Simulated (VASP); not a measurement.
Runs of VASP 6.6.1 on SiO2. It takes space group P3_221 (No. 154, trigonal). The conventional cell has a = 5.021 Å, b = 5.021 Å, c = 5.510 Å, α = 90.00°, β = 90.00°, γ = 120.00°. Si (site symmetry 2) has 4 O at 1.62 to 1.63 Å as nearest neighbours. O (site symmetry 1) is surrounded by 2 Si at 1.62 to 1.63 Å. The cell comes from a database or a generator and needn't be the stable form of this composition.

```csv
task,level,potentials or basis,cell,k mesh,cutoff (eV),grid for exact exchange (PRECFOCK),screening parameter,exchange at q = 0,gap on the mesh (eV),largest force (eV/Å)
band structure,HSE06,"VASP PAW PBE potentials, release 64 (Si, O)","P3_221, 13.37 Å³/atom",6 × 6 × 4,450,Fast,0.2 1/A,-,7.54,0.33
band structure,LDA,"VASP PAW LDA potentials, release 64 (Si, O)","P3_221, 13.37 Å³/atom",8 × 8 × 6,450,-,-,-,(a),-
band structure,PBE,"VASP PAW PBE potentials, release 64 (Si, O)","P3_221, 13.37 Å³/atom",8 × 8 × 6,450,-,-,-,5.69,-
band structure,r2SCAN,"VASP PAW PBE potentials, release 64 (Si, O)","P3_221, 13.37 Å³/atom",8 × 8 × 6,450,-,-,-,6.33,(b)
band structure,PBE,"VASP PAW PBE potentials, release 64 (Si, O)","P3_221, 13.37 Å³/atom",8 × 8 × 6,600,-,-,-,5.69,-
relaxation of cell and atoms,PBE,"VASP PAW PBE potentials, release 64 (Si, O)",relaxed,7 × 7 × 6,600,-,-,-,5.69,-
dielectric tensor,PBE,"VASP PAW PBE potentials, release 64 (Si, O)","P3_221, 13.37 Å³/atom",8 × 8 × 6,450,-,-,-,5.69,-
band structure,PBE0,"VASP PAW PBE potentials, release 64 (Si, O)","P3_221, 13.37 Å³/atom",6 × 6 × 4,450,Fast,-,truncated,8.28,0.33
```

Alike in all rows: no spin polarisation; smearing gaussian 0.02 eV.

Question: Fill in the values left out.

Answer: (a) 5.46; (b) 0.25.

Caveats: the cutoff is under 1.25 times the usual one of these potentials, so pressure, stress and relaxed cells hold a basis-set (Pulay) error (some runs); the PAW data sets were made with another functional, which shifts forces and pressure a little (some runs); an odd mesh through Γ misses points on the zone boundary, where band edges often lie (some runs).

Timing: 8 timed runs behind this (inputs of 9 atoms) took 55 s to 93 min of wall time each (median 4.3 min), on 4 MPI ranks of Intel Xeon Platinum 8559C (Emerald Rapids). Of these: LDA band structure, 55 s; PBE band structure (2 runs), 56 s to 1.7 min each; r2SCAN band structure, 2.7 min; PBE cell relaxation, 6 min; HSE06 band structure, 81 min; PBE0 band structure, 93 min. Launch command: `mpirun -np 4 vasp_std > vasp.out`. The times give a sense of scale, and aren't a controlled comparison. The hosts were shared with other jobs.
